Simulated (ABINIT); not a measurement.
Crystal: CsI.

```
CELL_PARAMETERS angstrom
4.56670 0.00000 0.00000
0.00000 4.56670 0.00000
0.00000 0.00000 4.56670
ATOMIC_POSITIONS crystal
Cs 0.00000 0.00000 0.00000
I 0.50000 0.50000 0.50000
```

Program: ABINIT 10.8.3 (patched build). Alike in all runs: task single point; potentials or basis JTH PAW PBE v2.0; no spin polarisation; cell as given; smearing fermi-dirac 0.05 eV. Hardware: 1 thread of Arm Neoverse V2, on a shared host.

Question: Order these runs on this cell by their wall time, lowest first.
A. level PBEsol; k mesh 8 × 8 × 8; cutoff (eV) 544; fine-grid cutoff 1088.46 eV
B. level r2SCAN; k mesh 8 × 8 × 8; cutoff (eV) 653; fine-grid cutoff 1251.72 eV
C. level PBEsol; k mesh 4 × 4 × 4; cutoff (eV) 544; fine-grid cutoff 1088.46 eV

Answer: C (9.8 s), A (26 s), B (96 s).

Runs at the PBE level aren't shown here.
